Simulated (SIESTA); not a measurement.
The system is TiS2.

```
Ti S
1.0
     3.41200    0.00000    0.00000
    -1.70600    2.95488    0.00000
     0.00000    0.00000    5.69500
Ti S
1 2
Direct
  0.00000 0.00000 0.00000
  0.66667 0.33333 0.75000
  0.33333 0.66667 0.25000
```

Base run:

| Item | Value |
| --- | --- |
| Program | SIESTA 5.4.2 |
| Functional | BLYP |
| Potentials or basis | PseudoDojo 0.4 standard (PBE files) |
| Basis | DZP (energy shift 0.003 Ry; two zetas on semicore shells) |
| Grid cutoff | 800 Ry |
| Energy shift | 0.003 Ry |
| k mesh | 9 × 9 × 5 |
| Occupations | fermi-dirac, width 0.05 eV |
| Spin | no spin polarisation |

Its results: band gap on the k mesh none (metal or under the smearing width); pressure 6.0 GPa; largest force 0.247 eV/Å.

Problem. After a change of settings the same cell gave: band gap on the k mesh none (metal or under the smearing width); pressure -1.7 GPa; largest force 0.091 eV/Å. Which change was it?
A. functional from BLYP to LDA; potentials or basis from PseudoDojo 0.4 standard (PBE files) to PseudoDojo 0.4 standard (LDA files)
B. functional from BLYP to AM05; potentials or basis from PseudoDojo 0.4 standard (PBE files) to PseudoDojo 0.4 standard (PBEsol files)
C. functional from BLYP to vdW-DF-cx
D. functional from BLYP to PBEsol; potentials or basis from PseudoDojo 0.4 standard (PBE files) to PseudoDojo 0.4 standard (PBEsol files)

Solution. C.

Caveats: the potentials were made for another functional, which shifts forces and pressure; the basis of atomic orbitals isn't converged, which shifts pressures, moduli and gaps.

Runs at the PBE level aren't shown here.

Wall time of the runs with 3 atoms in the input: AM05 band structure, 2.2 min; LDA band structure, 2.2 min; PBEsol band structure, 2.2 min; BLYP band structure, 2.2 min; vdW-DF-cx band structure, 4.2 min. They ran on one thread of Intel Xeon at 2.5 GHz (Skylake/Cascade Lake). Launch command of the longest: `siesta < TiS2.fdf > TiS2.out 2>&1`. This isn't a like-for-like benchmark. The hosts were shared, so the times are rough.
